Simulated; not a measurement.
Crystal: EuZn2P2.

```
Eu Zn P
1.0
     4.06419    0.00000    0.00000
    -2.03209    3.51969    0.00000
     0.00000    0.00000    6.91073
Eu Zn P
1 2 2
Direct
  0.00000 0.00000 0.00000
  0.33333 0.66667 0.63406
  0.66667 0.33333 0.36594
  0.33333 0.66667 0.27023
  0.66667 0.33333 0.72977
```

The cell is a database's computed one.

| Quantity | Value |
| --- | --- |
| Program | unnamed code |
| Task | relaxation of cell and atoms |
| Functional | LDA |
| Potentials or basis | built-in PAW |
| Cutoff | 420 eV (not typed: the program's choice for these potentials) |
| k mesh | 8 × 8 × 4 |
| Occupations | fermi-dirac, width 0.05 eV |
| Spin | collinear spin, ferromagnetic start |
| Starting moments | [7.0, 0.0, 0.0, 0.0, 0.0] μB |

At the start: volume 19.77 Å³/atom.

How do energy, volume and symmetry change on relaxing?

It ends after 6 steps and the volume is 18.18 Å³/atom (-8.0 %); space group P-3m1 (No. 164, to 0.05 Å); moment 6.97 μB per cell.

The path:
```csv
step,energy change (eV),largest force (eV/Å),volume (Å³)
1,0.0000,0.0644,98.86
2,-0.1454,0.3741,90.62
3,-0.1613,0.0559,90.94
4,-0.1618,0.0229,90.94
5,-0.1619,0.0026,90.91
6,-0.1588,0.0024,90.91
```

Final structure:
```
CELL_PARAMETERS angstrom
3.97790 0.00000 0.00000
-1.98895 3.44497 0.00000
0.00000 0.00000 6.63403
ATOMIC_POSITIONS crystal
Eu 0.00000 0.00000 0.00000
Zn 0.33333 0.66667 0.63710
Zn 0.66667 0.33333 0.36290
P 0.33333 0.66667 0.26495
P 0.66667 0.33333 0.73505
```

Caveat: the plane-wave basis is chosen anew once the cell has moved, so the energies of steps on either side of that aren't comparable; a cell with one magnetic atom can't hold antiferromagnetic order, which such compounds often take; without U or exact exchange the f levels are misplaced, which can close gaps and shift moments and volumes; the PAW data sets come from PBE, with cores solved anew for the run's functional, which leaves a small shift of forces and pressure.

The LDA cell relaxation behind this (5 atoms in its input) took 1.8 min of wall time on 2 threads of Intel Xeon at 2.5 GHz (Skylake/Cascade Lake), with a peak memory of 0.57 GiB. Command: `dft run input.yaml --threads 2 --pin off --max-ram 5632MiB --backend cpu --events-out ev --progress --plain --runs-dir out`. The host was shared, so the time is rough. The program was a development build.
